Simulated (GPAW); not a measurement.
Here is a GPAW 26.7.0 calculation.

The input run.py:

```python
from ase import Atoms
from ase.filters import FrechetCellFilter
from ase.io import write
from ase.optimize import BFGS
from ase.units import GPa
from gpaw import GPAW, PW, setup_paths

setup_paths.insert(0, '.')

atoms = Atoms(['Ge', 'Ge'],
              cell=[[0.0, 2.82891, 2.82891],
                    [2.82891, 0.0, 2.82891],
                    [2.82891, 2.82891, 0.0]],
              scaled_positions=[[0.75, 0.75, 0.75],
                                [0.5, 0.5, 0.5]],
              pbc=True)

calc = GPAW(mode=PW(600),
            xc='PBEsol',
            kpts={'size': (8, 8, 8), 'gamma': True},
            occupations={'name': 'fermi-dirac', 'width': 0.05},
            nbands=11,
            convergence={'density': 1e-05, 'forces': 0.0001},
            maxiter=150,
            txt='gpaw.txt')
atoms.calc = calc
opt = BFGS(FrechetCellFilter(atoms, scalar_pressure=2 * GPa), trajectory='relax.traj', logfile='-')
done = opt.run(fmax=0.02, steps=60)
calc.write('gs.gpw')
write('result.traj', atoms)
print('Converged:', done)
print('Cell:', atoms.cell.cellpar().round(4))
print('Volume:', round(atoms.get_volume(), 4))
print(atoms.get_scaled_positions().round(5))
```

Potentials or basis: PAW data sets generated in the run's folder for this functional, pw.

Launch:

```bash
$ gpaw-setup -f PBEsol Ge
$ OMP_NUM_THREADS=1 python run.py
```

Q: What does it give for the space group after relaxing (to 0.05 Å)?

A: Fd-3m (No. 227).

Q: Predict the relaxed cell.

A: a = 3.981 Å, b = 3.981 Å, c = 3.981 Å, α = 60.00°, β = 60.00°, γ = 60.00°.

Q: Predict the band gap on the k mesh.

A: 0.18 eV, direct.

The path:
```
step  energy change (eV)  largest force (eV/Å)  pressure (GPa)  volume (Å³)
   1              0.0000                0.0000            0.95        45.28
   2              0.0010                0.0000            1.17        45.13
   3              0.0061                0.0000            2.03        44.62
```

Caveat: the real-space grid changes only in steps as the cell moves. A k mesh can miss the band edges.

Run time: the PBEsol cell relaxation behind this (2 atoms in its input) took 24 s of wall time on one thread of Arm Neoverse V2. The host was shared with other jobs, which can slow a run.
